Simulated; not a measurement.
**What a change of settings does to a run on MnSe**

The cell comes from COD entry 1010116, which wasn't checked; take it as a given geometry. It differs from other determinations. The listed cell was then made from it by scaling, straining or moving an atom.

First run: DFT, PBE, all-electron LAPW, scalar-relativistic.

Command: `dft run input.yaml --threads 1 --pin off --max-ram 3072MiB --backend cpu --events-out ev --progress --plain --runs-dir out` The run took about 99 s on 1 thread of a shared machine.

```yaml
crystal:
  lattice:
    - [0.0, 2.7557935784, 2.7557935784]
    - [2.7557935784, 0.0, 2.7557935784]
    - [2.7557935784, 2.7557935784, 0.0]
  atoms:
    - { symbol: Mn, position: [0.0, 0.0, 0.0], spin: 4.0 }
    - { symbol: Se, position: [0.5, 0.5, 0.5] }
magnetization:
  spin_polarized: true
kpoints:
  mp_grid: { grid: [11, 11, 11] }
scf:
  occupations: { method: fermi_dirac, width: 0.05 }
hamiltonian:
  xc: pbe
  pseudopotentials: { kind: all_electron, lapw: { basis_error: 0.001 } }
output:
  forces: true
  stress: true
relax:
  f_tol: 0.005
  max_steps: 80
  cell: {}
```

Result: converged; relaxed volume 19.639 Å³/atom; moment 4.67 μB; 29 SCF iterations in all.

A second run of a changed input logged this at its end:

```
Error: YAML parse error: `scf.occupations.method` is required: fixed only where the cell keeps a band gap throughout the run, explicit beside scf.occupations.values (under evaluate: without them), else a smearing such as fermi_dirac (scf.occupations.width is optional; its entry in the input reference gives the default)
```

Q: What was wrong with the input?

A: No occupation method, by this change (others could give a like log):
```diff
@@ -12,5 +12,5 @@
   mp_grid: { grid: [11, 11, 11] }
 scf:
-  occupations: { method: fermi_dirac, width: 0.05 }
+  max_iter: 100
 hamiltonian:
   xc: pbe
```
